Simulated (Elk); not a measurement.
Runs of Elk 11.2.3 (patched build) on MnO. It takes space group Fm-3m (No. 225, cubic). Conventional cell: a = 4.448 Å, b = 4.448 Å, c = 4.448 Å, α = 90.00°, β = 90.00°, γ = 90.00°. Around Mn (site symmetry m-3m) lie 6 O at 2.22 Å. O (site symmetry m-3m) is surrounded by 6 Mn at 2.22 Å. The cell is a database's computed one.

```tsv
level	U	double counting (1 fully localised limit, 2 around mean field)	dft+u	gap on the mesh (eV)	moment (μB)
PBEsol+U	Mn d U = 4 eV	FLL	[[1, 1], [1, 2, 0.146997, 0.0]]	none	5.00
PBEsol	-	-	-	none	4.73
PBEsol+U	Mn d U = 6 eV	FLL	[[1, 1], [1, 2, 0.220496, 0.0]]	0.39	5.00
PBEsol+U	Mn d U = 2 eV	FLL	[[1, 1], [1, 2, 0.073499, 0.0]]	none	(a)
```

Alike in all rows: task density of states; potentials or basis APW+lo; spin collinear, ferromagnetic start; cell as given; k mesh 8 × 8 × 8; smearing fermi-dirac 0.05 eV; rgkmax 8.

**Question.** Estimate the missing entries.

**Answer.** (a) 4.99.

Caveats: no other magnetic states were tried; a cell with one magnetic atom can't hold antiferromagnetic order, which such compounds often take; the moments came out against the seed fields (some runs); their overall sign has no meaning (some runs); semilocal functionals often make such compounds metallic where correlation or magnetic order opens a gap, which also shifts bond lengths (some runs).

A k mesh can miss the band edges.

A gap of «none» marks a metal or a gap under the smearing width.

Timing: 4 timed runs behind this (inputs of 2 atoms) took 84 to 90 s of wall time each, on 2 threads of Arm Neoverse V1. Launch command: `OMP_NUM_THREADS=2 elk`. The hosts were shared with other jobs.
